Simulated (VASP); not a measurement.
Wanted: the native input for a VASP 6.6.1 run.

```yaml
Task: single point
Functional: PBE
Potentials_or_basis: VASP PAW PBE potentials, release 64 (Ti_sv, H)
Cutoff: 900 eV
k_mesh: 8 × 8 × 8
Occupations: gaussian, width 0.02 eV
Spin: no spin polarisation
Further_INCAR_settings: ADDGRID = False; ALGO = Normal; EDIFF = 1e-08
```

The structure of TiH2 lies in POSCAR:

```
TiH2
1.0
   -1.5965000000      1.5965000000      2.1335000000
    1.5965000000     -1.5965000000      2.1335000000
    1.5965000000      1.5965000000     -2.1335000000
Ti H
1 2
Direct
    0.0000000000      0.0000000000      0.0000000000
    0.2500000000      0.7500000000      0.5000000000
    0.7500000000      0.2500000000      0.5000000000
```

These files were run (other wordings do the same):

INCAR

```
PREC = Accurate
ENCUT = 900
EDIFF = 1E-8
ISMEAR = 0
SIGMA = 0.02
LREAL = False
LASPH = True
NELM = 100
ALGO = Normal
ISIF = 2
LWAVE = False
LCHARG = False
GGA = PE
ADDGRID = False
```

KPOINTS

```
regular mesh
0
Gamma
  8 8 8
```

Potentials or basis: VASP PAW PBE potentials, release 64 (Ti_sv, H).

The run is started by

```bash
$ cat potpaw_PBE.64/Ti_sv/POTCAR potpaw_PBE.64/H/POTCAR > POTCAR
$ mpirun -np 1 vasp_std > vasp.out
```

Results of the run:

The pressure is -0.9 GPa and the band gap on the k mesh is none (metal or under the smearing width).

Wall time 29 s on 1 thread of Intel(R) Xeon(R) Platinum 8259CL CPU @ 2.50GHz (Skylake/Cascade Lake), on a shared host, peak memory 0.19 GiB.
